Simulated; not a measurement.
# Te2W: further runs on a relaxed guess

Aim: for this structure of Te2W, compute bands, density of states and charges and repeat the electronic structure at other levels of theory.

Method: DFT PBE, scalar-relativistic, plane waves, PAW, unless a step names another level.

1 further run of the same task is left out (set aside as unsound or not needed).

### 1 The system as given

Symmetry: Pmn2_1, No. 31, orthorhombic system. The conventional cell has a = 3.503 Å, b = 6.321 Å, c = 15.945 Å, α = 90.00°, β = 90.00°, γ = 90.00°. Te (site symmetry m) has 3 W at 2.84 Å as nearest neighbours. Te (site symmetry m) has 3 W at 2.72 to 2.74 Å as nearest neighbours. Around W (site symmetry m) lie 6 Te at 2.72 to 2.84 Å and 2 W at 2.86 Å.

As a file:

```
Te W
1.0
     3.50263    0.00000    0.00000
     0.00000    6.32071    0.00000
     0.00000    0.00000   15.94523
Te W
8 4
Direct
  0.50000 0.67723 0.91495
  0.00000 0.32277 0.41495
  0.00000 0.67131 0.63882
  0.50000 0.32869 0.13882
  0.50000 0.17835 0.59978
  0.00000 0.82165 0.09978
  0.00000 0.17022 0.87591
  0.50000 0.82978 0.37591
  0.00000 0.42711 0.01407
  0.50000 0.57289 0.51407
  0.50000 0.07177 0.00066
  0.00000 0.92823 0.50066
```

At a tolerance of 0.05 Å it has space group Pnma (No. 62); it has 29.42 Å³/atom, an uncorrected energy of -0.10 eV/atom over the elements.

### 2 Electronic structure at the relaxed geometry

Input file input.yaml:

```yaml
crystal:
  lattice:
    - [3.5026265355, 0.0, 0.0]
    - [0.0, 6.3207103206, 0.0]
    - [0.0, 0.0, 15.9452306029]
  atoms:
    - { symbol: Te, position: [0.5, 0.6772295426, 0.9149545555] }
    - { symbol: Te, position: [0.0, 0.3227704574, 0.4149545555] }
    - { symbol: Te, position: [0.0, 0.6713136993, 0.6388234697] }
    - { symbol: Te, position: [0.5, 0.3286863007, 0.1388234697] }
    - { symbol: Te, position: [0.5, 0.1783547222, 0.5997791907] }
    - { symbol: Te, position: [0.0, 0.8216452778, 0.0997791907] }
    - { symbol: Te, position: [0.0, 0.1702247205, 0.875909126] }
    - { symbol: Te, position: [0.5, 0.8297752795, 0.375909126] }
    - { symbol: W, position: [0.0, 0.4271135736, 0.0140720622] }
    - { symbol: W, position: [0.5, 0.5728864264, 0.5140720622] }
    - { symbol: W, position: [0.5, 0.0717717716, 0.0006616259] }
    - { symbol: W, position: [0.0, 0.9282282284, 0.5006616259] }
basis:
  ecutwfc: 420
kpoints:
  mp_grid: { grid: [10, 6, 4] }
  band_path:
    path:
      - [[0.0, 0.0, 0.0], [0.5, 0.0, 0.0], [0.5, 0.5, 0.0], [0.0, 0.5, 0.0], [0.0, 0.0, 0.0], [0.0, 0.0, 0.5], [0.5, 0.0, 0.5], [0.5, 0.5, 0.5], [0.0, 0.5, 0.5], [0.0, 0.0, 0.5]]
      - [[0.5, 0.0, 0.0], [0.5, 0.0, 0.5]]
      - [[0.0, 0.5, 0.0], [0.0, 0.5, 0.5]]
      - [[0.5, 0.5, 0.0], [0.5, 0.5, 0.5]]
    npoints: 10
hamiltonian:
  xc: pbe
scf:
  occupations: { method: gaussian, width: 0.1 }
  n_extra_bands: 30
output:
  forces: true
  stress: true
  eigenvalues: true
  populations: true
  dos: { projected: true, de: 0.02, nscf_kmesh: { grid: [12, 8, 5] } }
  bader: false
  write_density: true
  write_potential: true
  elf: true
  volumetric_format: npy
```

The run is started by

```bash
dft run input.yaml --threads 4 --pin off --max-ram 8192MiB --backend cpu --events-out ev --progress --plain --runs-dir out
```

Log:

```text
Warning: RAYON_NUM_THREADS=4 ignored (pool sized by the plan → 4); use --threads N
scf.n_extra_bands = 30 over 92 filled bands (N_el = 184.0): the run solves 122 bands
Engine: dft, aarch64-unknown-linux-gnu
Pseudopotentials: kind: paw
Pseudopotential: Te, paw, valence charge 16, recommended cutoff 420 eV (normal), Te.paw
Pseudopotential: W, paw, valence charge 14, recommended cutoff 420 eV (normal), W.paw
Functional definition: PBE
  parameter kappa = 0.804
  parameter beta = 0.06672455060314922
  exchange = pbe_x(kappa = kappa, mu = beta*pi^2/3)
  correlation = pbe_c(beta = beta)
Crystal: 12 atoms, lattice volume = 353.013 Å³
Basis set: ecut = 420 eV, 6863 PW (Γ), exchange–correlation on 48×90×216 points (8 copies of the dense FFT grid, shifted against one another)
Bands: 122, of which v1, the nominal top of the filled ones, is band 92 counted from 1 (91 counted from 0)
Symmetry: 4 space group operations
Space group: Pmn21 (ITA 31), of the structure as read, at distance tolerance 7.1e-5 Å
k-points: 72 of 240 (time reversal used)
Non-local potential: Te, projectors of the file, l = 0: 2, l = 1: 2, l = 2: 2, l = 3: 2
Non-local potential: W, projectors of the file, l = 0: 3, l = 1: 2, l = 2: 2, l = 3: 1
PAW form: soft (Blöchl's): semilocal exchange-correlation on the pseudo side does not see the compensation charge
PAW one-centre angular grid: Te, 590 points (default); XC on 64 Gauss nodes
PAW one-centre angular grid: W, 590 points (default); XC on 64 Gauss nodes
Initial density: superposition of atomic densities (neutral atoms: chi_scale 0, normalization atom), corrected by the library's trained network
Initial wavefunctions: pseudopotential atomic-orbital guess
Functional: x = pbe(κ = 0.804, μ = 0.2195149727645171), c = pbe(β = 0.06672455060314922)
SCF iter   1: F=—  HF=-97380.100076 eV  |F-HF|=—  |Δ(HF+E_count)|=         —  Δρ=3.94e-3  dr2=4.33e-2  ethr=1.77e-3  ⟨swp⟩=6.2  Hψ=39042  notcnv=0  defer=498
preconditioner: auto → LDOS  [metal: Δε(μ)=0.016 eV  Ē_g=8.857 eV  σ=0.100 eV  W_gap=0.09  n_scr=94 (ndim 8)  ℏωp=16.8 eV  f_vac=0.153  D(μ)=1.54/eV (n_scr^D=4)  β→1.0]
SCF iter   2: F=—  HF=-97380.143041 eV  |F-HF|=—  |Δ(HF+E_count)|=   4.30e-2  Δρ=3.24e-3  dr2=1.74e-1  ethr=2.36e-5  ⟨swp⟩=3.0  Hψ=19652  notcnv=0  defer=1385
SCF iter   3: F=—  HF=-97380.130981 eV  |F-HF|=—  |Δ(HF+E_count)|=   1.21e-2  Δρ=2.02e-3  dr2=7.74e-2  ethr=2.36e-5  ⟨swp⟩=2.0  Hψ=12466  notcnv=0  defer=1385
SCF iter   4: F=—  HF=-97380.121988 eV  |F-HF|=—  |Δ(HF+E_count)|=   8.99e-3  Δρ=6.03e-4  dr2=5.70e-3  ethr=2.36e-5  ⟨swp⟩=2.0  Hψ=9077  notcnv=0  defer=1385
SCF iter   5: F=—  HF=-97380.121195 eV  |F-HF|=—  |Δ(HF+E_count)|=   7.93e-4  Δρ=1.33e-4  dr2=2.68e-4  ethr=3.10e-6  ⟨swp⟩=2.0  Hψ=8980  notcnv=0  defer=1385
SCF iter   6: F=—  HF=-97380.121165 eV  |F-HF|=—  |Δ(HF+E_count)|=   3.01e-5  Δρ=2.90e-5  dr2=9.40e-6  ethr=1.45e-7  ⟨swp⟩=2.0  Hψ=9407  notcnv=0  defer=1385
SCF iter   7: F=—  HF=-97380.121108 eV  |F-HF|=—  |Δ(HF+E_count)|=   5.72e-5  Δρ=7.03e-6  dr2=2.41e-7  ethr=5.11e-9  ⟨swp⟩=2.9  Hψ=14241  notcnv=0  defer=1015
SCF iter   8: F=-97380.121108 eV  HF=-97380.121108 eV  |F-HF|=2.01e-8  |Δ(HF+E_count)|=   2.54e-7  Δρ=2.63e-6  dr2=3.36e-8  ethr=5.43e-11  ⟨swp⟩=17.4  Hψ=71118  notcnv=0
SCF 1 converged in 8 iterations: F = -97380.121108 eV  dr2 = 3.36e-8
NSCF: frozen V_eff on 124 k-points
NSCF: frozen V_eff on 105 k-points
SCF converged after 8 iterations
Free energy (F): -97380.121108 eV
Harris-Foulkes:  -97380.121108 eV  (|F-HF|=2.01e-8)
Internal energy: -97380.113369 eV  (E = F + TS)
E sigma→0 (E₀):  -97380.117238 eV
Entropy (-TS):   -0.007739 eV (-0.645 meV/atom)
Fermi energy:    10.456928 eV
--- Per-component energies (eV) ---
  E_band       = -2884.682665
  E_kinetic    = 3245.902819
  E_local      = -19877.050875  (includes V_loc(G=0)·N_el)
  E_nonlocal   = -2475.152582
  E_hartree    = 10777.127191
  E_xc         = -2060.759298
  E_vxc        = -1786.792994  (∫ρ·V_xc dr)
  E_paw        = -71552.597572  (= ΣΔE_a)
  E_vpaw       = -3545.843889  (= ΣTr[D̂ρ^β])
  E_aug_tail   = -0.001682  (compensation charges beyond the density's cutoff)
  E_ewald      = -15437.581369
  E_smearing   = -0.007739  (= −TS)
  E_closure    = 0.000000  (closes the sum)
  Σ components = -97380.121108   (vs F -97380.121108, Δ=0.00e0)
--- Forces (eV/Å), atoms counted from 1 ---
  atom   1  Te     0.00000000     0.00090016     0.00044879
  atom   2  Te    -0.00000000    -0.00090016     0.00044879
  atom   3  Te     0.00000000     0.00004201     0.00040524
  atom   4  Te    -0.00000000    -0.00004201     0.00040524
  atom   5  Te     0.00000000    -0.00011344    -0.00046156
  atom   6  Te    -0.00000000     0.00011344    -0.00046156
  atom   7  Te     0.00000000    -0.00085146    -0.00016478
  atom   8  Te    -0.00000000     0.00085146    -0.00016478
  atom   9  W      0.00000000     0.00133798     0.00131064
  atom  10  W     -0.00000000    -0.00133798     0.00131064
  atom  11  W     -0.00000000    -0.00134121    -0.00153677
  atom  12  W      0.00000000     0.00134121    -0.00153677
  max |Σ_I F_I| component: 3.12e-6 eV/Å
--- Stress (GPa, compression-positive) ---
        0.000888      -0.000000      -0.000000
       -0.000000       0.005847      -0.000000
       -0.000000      -0.000000      -0.001620
  P = ⅓ Tr σ = 0.0017 GPa (0.017 kbar)
--- Band table (eV; the first three rows and the last of 72) ---
  k-point 0: bands = ["-63.6722", "-63.6722", "-63.6374", "-63.6374", "-28.0627", "-28.0627", "-28.0506", "-28.0506", "-27.9759", "-27.9759", "-27.8708", "-27.8708", "-27.8650", "-27.8650", "-27.6627", "-27.6627", "-26.5483", "-26.5483", "-26.5426", "-26.5426", "-26.5320", "-26.5320", "-26.5293", "-26.5293", "-26.5100", "-26.5100", "-26.5035", "-26.5035", "-26.4891", "-26.4890", "-26.4796", "-26.4796", "-26.4787", "-26.4787", "-26.4697", "-26.4696", "-26.3531", "-26.3531", "-26.3525", "-26.3525", "-26.3376", "-26.3376", "-26.3361", "-26.3361", "-26.2861", "-26.2861", "-26.2775", "-26.2775", "-26.2374", "-26.2373", "-26.2340", "-26.2340", "-26.2334", "-26.2334", "-26.2247", "-26.2247", "-2.7153", "-2.6699", "-1.6166", "-1.5318", "-0.7380", "-0.7090", "-0.5201", "-0.4850", "4.3969", "4.4533", "4.6235", "4.9751", "5.5722", "5.6633", "6.2456", "6.2702", "7.3266", "7.6999", "7.8534", "7.8666", "7.9934", "7.9964", "8.0935", "8.4388", "8.7710", "8.8411", "8.9353", "9.2195", "9.3155", "9.6496", "9.8059", "9.8349", "10.1061", "10.1205", "10.4704", "10.4915", "11.4281", "11.5343", "11.6828", "11.7065", "11.8129", "12.2862", "12.4085", "12.7213", "12.8919", "12.9117", "13.6639", "13.8523", "13.8811", "13.9118", "13.9221", "13.9916", "14.5224", "14.6677", "14.8126", "15.0408", "15.8467", "15.9795", "16.7362", "16.7947", "16.9059", "16.9463", "17.2130", "17.2479", "17.3886", "17.9719"]
  k-point 1: bands = ["-63.6722", "-63.6722", "-63.6374", "-63.6374", "-28.0627", "-28.0627", "-28.0506", "-28.0506", "-27.9759", "-27.9759", "-27.8708", "-27.8708", "-27.8650", "-27.8650", "-27.6627", "-27.6627", "-26.5483", "-26.5483", "-26.5426", "-26.5426", "-26.5320", "-26.5320", "-26.5293", "-26.5293", "-26.5100", "-26.5100", "-26.5035", "-26.5035", "-26.4891", "-26.4891", "-26.4796", "-26.4796", "-26.4787", "-26.4787", "-26.4697", "-26.4696", "-26.3531", "-26.3531", "-26.3525", "-26.3525", "-26.3376", "-26.3376", "-26.3361", "-26.3361", "-26.2861", "-26.2861", "-26.2775", "-26.2775", "-26.2374", "-26.2374", "-26.2340", "-26.2340", "-26.2334", "-26.2334", "-26.2247", "-26.2247", "-2.7090", "-2.6769", "-1.6038", "-1.5439", "-0.7346", "-0.7143", "-0.5139", "-0.4893", "4.4046", "4.4445", "4.6682", "4.9150", "5.5825", "5.6477", "6.2630", "6.2766", "7.3749", "7.6389", "7.8553", "7.8646", "7.9938", "7.9960", "8.1469", "8.4001", "8.7643", "8.8184", "8.9671", "9.1306", "9.4144", "9.6162", "9.8102", "9.8308", "10.1169", "10.1274", "10.4733", "10.4882", "11.4365", "11.5056", "11.6863", "11.7030", "11.8909", "12.2231", "12.4334", "12.6409", "12.8947", "12.9087", "13.7428", "13.8668", "13.8929", "13.9068", "13.9142", "13.9730", "14.6027", "14.7070", "14.8224", "14.9509", "15.8747", "16.0422", "16.4002", "16.5778", "16.7682", "16.9997", "17.2846", "17.5275", "17.7718", "18.0139"]
  k-point 2: bands = ["-63.6722", "-63.6722", "-63.6374", "-63.6374", "-28.0627", "-28.0627", "-28.0506", "-28.0506", "-27.9759", "-27.9759", "-27.8708", "-27.8708", "-27.8650", "-27.8650", "-27.6627", "-27.6627", "-26.5483", "-26.5483", "-26.5426", "-26.5426", "-26.5320", "-26.5320", "-26.5293", "-26.5293", "-26.5100", "-26.5100", "-26.5035", "-26.5035", "-26.4891", "-26.4891", "-26.4796", "-26.4796", "-26.4787", "-26.4787", "-26.4696", "-26.4696", "-26.3531", "-26.3531", "-26.3525", "-26.3525", "-26.3376", "-26.3376", "-26.3361", "-26.3361", "-26.2861", "-26.2861", "-26.2775", "-26.2775", "-26.2374", "-26.2374", "-26.2340", "-26.2340", "-26.2334", "-26.2334", "-26.2247", "-26.2247", "-2.6933", "-2.6933", "-1.5736", "-1.5736", "-0.7255", "-0.7255", "-0.5006", "-0.5006", "4.4240", "4.4240", "4.7840", "4.7840", "5.6127", "5.6127", "6.2810", "6.2810", "7.5011", "7.5011", "7.8599", "7.8599", "7.9949", "7.9949", "8.2777", "8.2777", "8.7811", "8.7811", "9.0363", "9.0363", "9.5307", "9.5307", "9.8206", "9.8206", "10.1307", "10.1307", "10.4806", "10.4806", "11.4630", "11.4630", "11.6947", "11.6947", "12.0612", "12.0612", "12.5138", "12.5138", "12.9015", "12.9015", "13.8573", "13.8573", "13.8936", "13.8936", "13.9297", "13.9297", "14.7657", "14.7657", "14.8051", "14.8051", "16.0016", "16.0016", "16.2636", "16.2636", "16.8482", "16.8482", "17.6181", "17.6181", "18.0200", "18.0200"]
  k-point 71: bands = ["-63.6529", "-63.6529", "-63.6528", "-63.6528", "-28.1309", "-28.1309", "-28.1309", "-28.1309", "-27.9497", "-27.9497", "-27.9497", "-27.9497", "-27.7364", "-27.7364", "-27.7364", "-27.7364", "-26.5354", "-26.5354", "-26.5353", "-26.5353", "-26.5282", "-26.5282", "-26.5282", "-26.5282", "-26.5062", "-26.5062", "-26.5061", "-26.5061", "-26.4758", "-26.4758", "-26.4757", "-26.4757", "-26.4745", "-26.4745", "-26.4744", "-26.4744", "-26.3373", "-26.3373", "-26.3373", "-26.3373", "-26.3325", "-26.3325", "-26.3325", "-26.3325", "-26.2866", "-26.2866", "-26.2866", "-26.2866", "-26.2352", "-26.2352", "-26.2352", "-26.2352", "-26.2272", "-26.2272", "-26.2272", "-26.2272", "-0.6297", "-0.6297", "-0.6294", "-0.6294", "-0.1615", "-0.1615", "-0.1614", "-0.1614", "4.2956", "4.2956", "4.2957", "4.2957", "5.6089", "5.6089", "5.6091", "5.6091", "6.8549", "6.8549", "6.8562", "6.8562", "7.9291", "7.9291", "7.9294", "7.9294", "8.0234", "8.0234", "8.0236", "8.0236", "8.6442", "8.6442", "8.6445", "8.6445", "9.4481", "9.4481", "9.4485", "9.4485", "11.8328", "11.8328", "11.8333", "11.8333", "12.3790", "12.3790", "12.3796", "12.3796", "12.8298", "12.8298", "12.8305", "12.8305", "14.1037", "14.1037", "14.1042", "14.1042", "14.3747", "14.3747", "14.3752", "14.3752", "15.3501", "15.3501", "15.3506", "15.3506", "16.4361", "16.4361", "16.4397", "16.4397", "17.4850", "17.4850"]
--- Löwdin populations: 12 sites ---
  site symbol       q [e]
     0     Te     16.0300
     1     Te     16.0300
     2     Te     15.9186
     3     Te     15.9186
     4     Te     16.0300
     5     Te     16.0300
     6     Te     15.9186
     7     Te     15.9186
     8      W     13.8269
     9      W     13.8269
    10      W     13.8269
    11      W     13.8269
  spilling = 0.004879 (of n_electrons = 184.000000)
```

It took 7.2 min on 4 threads of Arm Neoverse V1, shared host; peak memory 3.9 GiB.

Per atom:

| atom | Löwdin electrons |
| --- | --- |
| Te1 | 16.03 |
| Te2 | 16.03 |
| Te3 | 15.92 |
| Te4 | 15.92 |
| Te5 | 16.03 |
| Te6 | 16.03 |
| Te7 | 15.92 |
| Te8 | 15.92 |
| W9 | 13.83 |
| W10 | 13.83 |
| W11 | 13.83 |
| W12 | 13.83 |

The Löwdin counts miss 0.90 of the 184 electrons, which the atomic orbitals do not span, so they are no charges.

From bands.tsv, the levels nearest the Fermi level at the path's corners, in eV from the Fermi level:

```tsv
point	band 89	band 90	band 91	band 92	band 93	band 94	band 95	band 96
Γ	-0.35	-0.34	0.01	0.04	0.97	1.08	1.23	1.25
X	-1.63	-1.63	-1.59	-1.59	1.46	1.46	1.50	1.50
S	-1.01	-1.01	-1.01	-1.01	1.38	1.38	1.38	1.38
Y	-0.80	-0.80	-0.76	-0.76	0.38	0.38	0.82	0.82
Γ	-0.35	-0.34	0.01	0.04	0.97	1.08	1.23	1.25
Z	-0.33	-0.33	0.02	0.02	1.01	1.01	1.24	1.24
U	-1.63	-1.63	-1.58	-1.58	1.46	1.46	1.49	1.49
R	-1.01	-1.01	-1.01	-1.01	1.38	1.38	1.38	1.38
T	-0.80	-0.80	-0.76	-0.76	0.38	0.38	0.82	0.82
Z	-0.33	-0.33	0.02	0.02	1.01	1.01	1.24	1.24
X	-1.63	-1.63	-1.59	-1.59	1.46	1.46	1.50	1.50
U	-1.63	-1.63	-1.58	-1.58	1.46	1.46	1.49	1.49
Y	-0.80	-0.80	-0.76	-0.76	0.38	0.38	0.82	0.82
T	-0.80	-0.80	-0.76	-0.76	0.38	0.38	0.82	0.82
S	-1.01	-1.01	-1.01	-1.01	1.38	1.38	1.38	1.38
R	-1.01	-1.01	-1.01	-1.01	1.38	1.38	1.38	1.38
```

States per cell in windows of 1 eV, from dos.tsv and pdos.tsv (zero at the Fermi level):

```csv
from,to,total,Te 5p,W 6s,W 5d
-6,-5,5.48,3.13,0.85,1.04
-5,-4,9.77,6.39,0.29,2.59
-4,-3,10.23,6.43,0.22,2.89
-3,-2,10.41,5.69,0.08,4.22
-2,-1,13.94,7.02,0.12,6.30
-1,0,5.73,3.19,0.03,2.31
0,1,3.64,1.55,0.04,1.91
1,2,9.92,2.81,0.20,6.27
2,3,10.97,4.01,0.26,5.63
3,4,7.73,3.33,0.35,3.13
4,5,5.36,1.16,1.63,0.61
5,6,6.15,0.70,0.98,0.38
```

Below -6 eV lie 128 or so more states.

Density in a lattice plane of the grid's cell (edges 6.32 and 15.95 Å, at 0.000 of the third edge), which holds Te and W.

Values in e/Å³, 12 rows by 6 columns:
```
 0.30  3.14  0.46  0.15  0.15  0.07
 0.26  2.73  0.31  0.03  0.03  0.03
 0.01  0.03  0.02  0.02  0.06  0.02
 0.04  0.04  0.03  0.35  7.86  0.43
 0.21  0.16  0.07  0.24  0.88  0.43
 5.07  0.23  0.22  0.19  0.22  3.74
 0.20  0.68 16.14  0.41  0.08  0.23
 0.04  0.09  0.28  0.08  0.03  0.08
 0.01  0.01  0.01  0.01  0.01  0.01
 0.12  0.04  0.10  0.05  0.16  0.53
 0.39  0.10  0.31  0.32  0.68 12.65
 0.16  0.23  3.36  4.58  0.18  0.13
```
Columns run along the first of these edges and rows up along the second, over one cell in 6 and 12 even steps from the bottom left corner. Atoms in the plane (fractional): Te at (0.32, 0.41), Te at (0.67, 0.64), Te at (0.82, 0.10), Te at (0.17, 0.88), W at (0.43, 0.01), W at (0.93, 0.50).

ELF in the same plane.

Ten even steps from ' ' (0.01) to '@' (0.83):
```
==**++==--::--::  ..
**::  ++**::::::  ..
##--..****        ::
%%@@@@@@--          
  ....    ..++**--  
        ..@@%%##@@++
  ....  ::**..  ++**
::--::  ..**==::****
==::::  ..--++++::**
##::====++======++..
--++**::==**::::..**
::++++  ::**....--==
  ::%%%%%%##    ....
    --####::        
                    
==            **@@@@
%%    ::::..--##**##
++....----::**==....
##----::%%**==##==++
--====++--%%::::::--
```
Columns run along the first of these edges and rows up along the second, over one cell in 10 and 20 even steps from the bottom left corner. Atoms in the plane (fractional): Te at (0.32, 0.41), Te at (0.67, 0.64), Te at (0.82, 0.10), Te at (0.17, 0.88), W at (0.43, 0.01), W at (0.93, 0.50).

Both are smooth fields of the valence electrons: close to the nuclei they are not physical.

Maxima of ELF outside the ion cores: 0.87 beside Te, off the lines to its neighbours, 1.4 Å from Te; 0.74 on the Te–W line, 1.3 Å from Te; 0.53 on the W–W line, 1.4 Å from W.

[end of part 1 of 2]
